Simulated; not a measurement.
# A series in volume scale on SnPd₃

Periodic Kohn-Sham DFT of a crystal at fixed atoms, scaled to volume_scale times the given cell; pressure positive in compression, energy less spherical unpolarised free atoms, largest_vzz the field gradient of largest size among the nuclei. The results are calculated, by an electronic-structure code.

The cell before it is scaled or strained (space group Pm-3m, No. 221):
```
SnPd3
1.0
      3.9670     0.0000     0.0000
      0.0000     3.9670     0.0000
      0.0000     0.0000     3.9670
Sn Pd
1 3
Direct
  0.00000 0.00000 0.00000
  0.50000 0.50000 0.00000
  0.00000 0.50000 0.50000
  0.50000 0.00000 0.50000
```

Settings of every row: method all-electron LAPW; functional PBEsol; relativity scalar; k mesh 8x8x8; filling fermi-dirac; smearing width 0.05 eV; basis error target 1 meV/atom; nucleus gaussian.

Atom start moment: 0 on all atoms.

| row | volume scale | V (Å³/atom) | energy less free atoms (eV/atom) | pressure (GPa) |
| --- | --- | --- | --- | --- |
| 1 | 0.94 | 14.671 | -4.8918 | 14.333 |
| 2 | 0.96 | 14.983 | -4.9147 | 9.308 |
| 3 | 0.98 | 15.295 | -4.9284 | 4.866 |
| 4 | 0.99 | 15.451 | -4.9322 | 2.844 |
| 5 | 1 | 15.607 | -4.934 | 0.945 |
| 6 | 1.01 | 15.763 | -4.9341 | -0.839 |
| 7 | 1.02 | 15.919 | -4.9324 | -2.514 |
| 8 | 1.04 | 16.232 | ? | ? |
| 9 | 1.06 | 16.544 | -4.911 | -8.24 |

Question: what energy less free atoms and pressure should row 8 give?

Worked fit of energy less free atoms. Take u = (V_r/V)^(2/3) − 1 with V_r = 15.529 Å³ an atom, which is twice the finite (Eulerian) strain; such expansions in the strain, on which the Birch-Murnaghan equation of state is built, carry the rest volume and the bulk modulus. The shown rows have u = 0.03862, 0.02415, 0.01017, 0.00336, -0.00333, -0.00992, -0.0164, -0.04133. Least squares give energy less free atoms = −4.93332 + 0.2745 × u + 20.239 × u² + 12.8 × u³ eV/atom; a parabola predicts inner rows, each left out in turn, worse (root mean square 0.0002 against 4.1e-05 eV/atom). All shown rows lie on it to the printed digit. Its lowest point lies at u = -0.0068, or V = 15.69 Å³ an atom, and the curvature there gives the bulk modulus at fixed shape and fractions, B = (4/9)(1 + u)² E″(u)/V = 179 GPa. The withheld row has u = -0.02909, so the fit gives −4.93332 + 0.2745 × (-0.02909) + 20.239 × (-0.02909)² + 12.8 × (-0.02909)³ = -4.9245 eV/atom.

The calculation gave -4.9245 eV/atom. The fit meets it to the printed digit.

Worked fit of pressure. Take u = (V_r/V)^(2/3) − 1 with V_r = 15.529 Å³ an atom, which is twice the finite (Eulerian) strain; such expansions in the strain, on which the Birch-Murnaghan equation of state is built, carry the rest volume and the bulk modulus. The shown rows have u = 0.03862, 0.02415, 0.01017, 0.00336, -0.00333, -0.00992, -0.0164, -0.04133. Least squares give pressure = 1.8795 + 283.63 × u + 973.03 × u² + 839 × u³ GPa; a parabola predicts inner rows, each left out in turn, worse (root mean square 0.013 against 0.00068 GPa). The rows lie off it by 0.000, 0.000, 0.000, 0.000, -0.001, 0.000, 0.000, 0.000. The pressure vanishes at u = -0.0068, or V = 15.69 Å³ an atom, and there the bulk modulus at fixed shape and fractions is B = −V dP/dV = (2/3)(1 + u) dP/du = 179 GPa. The withheld row has u = -0.02909, so the fit gives 1.8795 + 283.63 × (-0.02909) + 973.03 × (-0.02909)² + 839 × (-0.02909)³ = -5.569 GPa.

The calculation gave -5.56 GPa. The fit lies 0.009 GPa (0.04 % of the column's range) below it; its largest miss of a shown row is 0.001 GPa.

Time and hardware: 9 timed runs behind this (inputs of 4 atoms) took 70 s to 1.8 min of wall time each (median 83 s), on one thread of Arm Neoverse V1. Launch command: `dft run input.yaml --threads 1 --pin off --max-ram 4096MiB --backend cpu --events-out ev --progress --plain --runs-dir out`. The hosts were shared, and the program was a development build.
